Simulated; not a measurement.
## ZnO with Be replacing Zn — gradients around a point defect

Defect: Be replacing Zn, neutral cell, 48 atoms; a supercell of ZnO (wurtzite type, P6_3mc) built from a structure deposited in the COD, with the ions relaxed around the defect (PBE).

```
Be Zn O
1.0
     9.74820    0.00000    0.00000
    -3.24940    5.62813    0.00000
     0.00000    0.00000   10.40760
Be Zn O
1 23 24
Direct
  0.11043 0.33338 0.00327
  0.11135 0.33328 0.49901
  0.11080 0.83313 0.99859
  0.11421 0.83589 0.50103
  0.44006 0.33617 0.99939
  0.44206 0.33182 0.50099
  0.43662 0.82178 0.00019
  0.44131 0.83078 0.50065
  0.78064 0.33041 0.99902
  0.77838 0.33053 0.50071
  0.78617 0.84434 0.99983
  0.77967 0.83782 0.49997
  0.21944 0.16997 0.24294
  0.21983 0.17018 0.75837
  0.21882 0.65875 0.24344
  0.21915 0.65911 0.75809
  0.55448 0.16567 0.25027
  0.55420 0.16489 0.75104
  0.55697 0.66804 0.25097
  0.55683 0.66855 0.74979
  0.89488 0.17187 0.24305
  0.89444 0.17099 0.75828
  0.88890 0.66562 0.25161
  0.88924 0.66655 0.74800
  0.11150 0.33370 0.16494
  0.11140 0.33331 0.68802
  0.11047 0.83289 0.18902
  0.11520 0.83664 0.69422
  0.44471 0.33458 0.19018
  0.44170 0.33189 0.69342
  0.44399 0.83203 0.19083
  0.44029 0.82975 0.69278
  0.77713 0.33287 0.18989
  0.77820 0.32915 0.69313
  0.77905 0.83389 0.19065
  0.78032 0.83951 0.69202
  0.22139 0.16700 0.43521
  0.20750 0.18547 0.95065
  0.22075 0.66461 0.43537
  0.20622 0.62475 0.95037
  0.55502 0.16615 0.44227
  0.55134 0.16150 0.94298
  0.55587 0.66710 0.44262
  0.56105 0.67348 0.94109
  0.89075 0.16859 0.43479
  0.91904 0.19022 0.95021
  0.88987 0.66673 0.44326
  0.88838 0.66465 0.93882
```

Atoms are numbered from 1 in the order listed; like atoms form one site, named after its first atom.

The defect sits at fractional position (0.1104, 0.3334, 0.0033).

Method: Kohn–Sham DFT, PBE, plane waves and PAW (field gradients read without the response of the frozen cores, which leaves them typically 4 to 6 % off), scalar-relativistic, 420 eV cutoff, Γ-centred 3×4×3 k-points, Fermi–Dirac smearing 0.01 eV.

V_zz is the principal component of the electric field gradient with the largest magnitude, η = (V_xx − V_yy)/V_zz and C_Q = eQV_zz/h.

Moments used: Q(9Be) = 52.88 mb; Q(17O) = -25.58 mb; Q(67Zn) = 122.0 mb.

(1) List the sites by distance from the defect with their parameters.

Results:

(1) The run is not spin-polarised.

| site | atoms alike | distance (Å) | V_zz (10²¹ V/m²) | η | C_Q (MHz) |
| --- | --- | --- | --- | --- | --- |
| Be | 1 | 0.00 | -0.070 | 0.24 | -0.090 |
| O25 | 1 | 1.68 | 0.24 | 0.32 | -0.149 |
| O46 | 1 | 1.71 | 0.77 | 0.27 | -0.479 |
| O40 | 1 | 1.73 | 1.03 | 0.48 | -0.639 |
| O38 | 1 | 1.74 | 1.01 | 0.73 | -0.622 |
| Zn21 | 1 | 3.09 | 1.35 | 0.17 | 3.98 |
| Zn15 | 1 | 3.10 | 1.34 | 0.31 | 3.95 |
| Zn13 | 1 | 3.10 | 1.38 | 0.36 | 4.06 |
| Zn22 | 1 | 3.13 | -1.00 | 0.23 | -2.94 |
| Zn4 | 1 | 6.11 | 0.77 | 0.40 | 2.26 |
| O41 | 1 | 6.74 | 0.31 | 0.85 | -0.193 |

The nearest sites are listed, then the nearest (where missing) and the farthest of each element: 11 of 48 sites, with |V_zz| up to 2.33 on the others.

In the pure host the sites of O and Zn aren't cubic and carry a gradient already, which isn't given here, so their values aren't the defect's effect alone.

The impurity has 4 O at 1.68–1.74 Å.

The defect repeats with the cell of 48 atoms, so it feels its images. Zn4 and O41 lie about as near to a second image as to the first, so V_zz and η there (zeros too) aren't those beside a lone defect. The shape of the repeated cell lowers the symmetry of the defect's site from 3m to 1, so η and the spread among like neighbours partly reflect the cell. With a gap of 0.9 eV on this mesh, small gradients can still move by 0.1 × 10²¹ V/m² or more as the k-mesh gets denser.

The relaxation (6 steps) took 7.7 min of wall time (30 min of CPU time) and 4.9 GiB at its peak, on 4 threads of Intel Xeon Platinum 8259CL CPU @ 2.50GHz (Skylake/Cascade Lake) (x86_64; 16 cores open to the job, memory cap 8.0 GiB, no GPU), a shared host with a load of 0.6 a core.
